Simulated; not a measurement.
## Atomic volumes across the La–Al system

Method: DFT PBE, scalar-relativistic, plane waves, PAW. All cells share a 420 eV cutoff and Γ-centred k meshes spaced at most about 0.3 Å⁻¹ (about 0.25 or finer for metals, 2π included). No spin polarisation.

These are the lowest structures computed at each composition that lie within 60 meV/atom of the hull of the phases computed. Formation energies are uncorrected and refer to the elements' standard structures at the same level.

| phase | form | source | x(Al) | ΔE_f (eV/atom) | V (Å³/atom) |
| --- | --- | --- | --- | --- | --- |
| La3Al | Ni3Sn (D0_19) type, P6_3/mmc | Materials Project | 0.250 | -0.20 | 30.93 |
| La16Al13 | P-62m | COD | 0.448 | -0.36 | ? |
| LaAl | Cmcm | Materials Project | 0.500 | -0.41 | 26.55 |
| LaAl2 | cubic Laves (C15) type, Fd-3m | Materials Project | 0.667 | -0.49 | 22.53 |
| LaAl3 | Ni3Sn (D0_19) type, P6_3/mmc | Materials Project | 0.750 | -0.45 | 22.39 |
| La3Al11 | Immm | Materials Project | 0.786 | -0.39 | 21.16 |

Question: Fit volume against composition (a straight line in the spirit of Zen's rule, through the compounds alone) and estimate the volume per atom of La16Al13.

Answer: Over the 5 rows the mean fraction of Al is 0.59060 and the mean volume is 24.712 Å³/atom. The sums of products of deviations are S_xx = 0.1936 and S_xy = -3.515, so the slope is -3.515/0.1936 = -18.16 (r = -0.99, rms misfit 0.45 Å³/atom). At 0.448 the line gives 24.712 + (-18.16) × (0.448 − 0.59060) = 27.30 Å³/atom. The computed value is 28.12 Å³/atom, so the line is off by -0.82 Å³/atom, more than the largest miss among the fitted rows (0.79 Å³/atom). Series like this were kept mostly where the rows, the open one included, follow a line; many others don't. Its cell: P-62m (No. 189), a = 9.156 Å, c = 11.233 Å.

Some types were kept out of the candidates beforehand, so the set may lack a known form.
